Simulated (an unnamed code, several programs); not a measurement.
FeSe2 (Pnnm) from a database of computed structures, relaxed with PBE in the unnamed code (plane waves, PAW): the symmetry is Pnnm (No. 58, orthorhombic); a = 4.803 Å, b = 5.777 Å, c = 3.600 Å in the conventional setting, 16.65 Å³ an atom. Fe has 6 Se at 2.37–2.38 Å; Se has 3 Fe at 2.37–2.38 Å and 1 Se at 2.60 Å. The cell was then scaled with its shape and fractional coordinates held, which makes it stiffer than a relaxed compression. The values are computed, spin-unpolarised, and not measurements.

```tsv
V (Å³/atom)	E (meV/atom)
15.649	25.30
16.148	5.93
16.648	0.00
17.647	20.26
```

Task: Pass a cubic E = c₀ + c₁u + c₂u² + c₃u³, with u = V − 16.523 Å³, through these points.

Result: c₀ = 0.33, c₁ = -5.590, c₂ = 23.866, c₃ = -2.7745 (meV and Å³).

Task: Where is the minimum, and what bulk modulus follows?

Result: dE/du = 0 at u = +0.120, so V₀ = 16.64 Å³. B = V₀ d²E/dV² = 16.64 × (2c₂ + 6c₃u) = 16.64 × 45.741 = 761 meV/Å³, and 1 meV/Å³ is 0.16022 GPa: 122 GPa. A third-order Birch-Murnaghan fit to all five points gives 16.65 Å³ and 121 GPa.

Task: Predict the energy and the pressure at the withheld volume, 17.147 Å³.

Result: With u = +0.624: E ≈ 5.46 meV and P = −dE/dV ≈ -3.36 GPa. The run gives 5.37 meV and, from its stress, -3.34 GPa.

Time and hardware: 5 of the runs behind this (PBE single point; inputs of 6 atoms) took 5.2 to 6.3 s of wall time each (median 6 s), on 2 threads of Arm Neoverse V2. Launch command: `dft run input.yaml --threads 2 --pin off --max-ram 3686MiB --backend cpu --events-out ev --progress --plain --runs-dir out`. The hosts were shared with other jobs. The unnamed code was a development build.
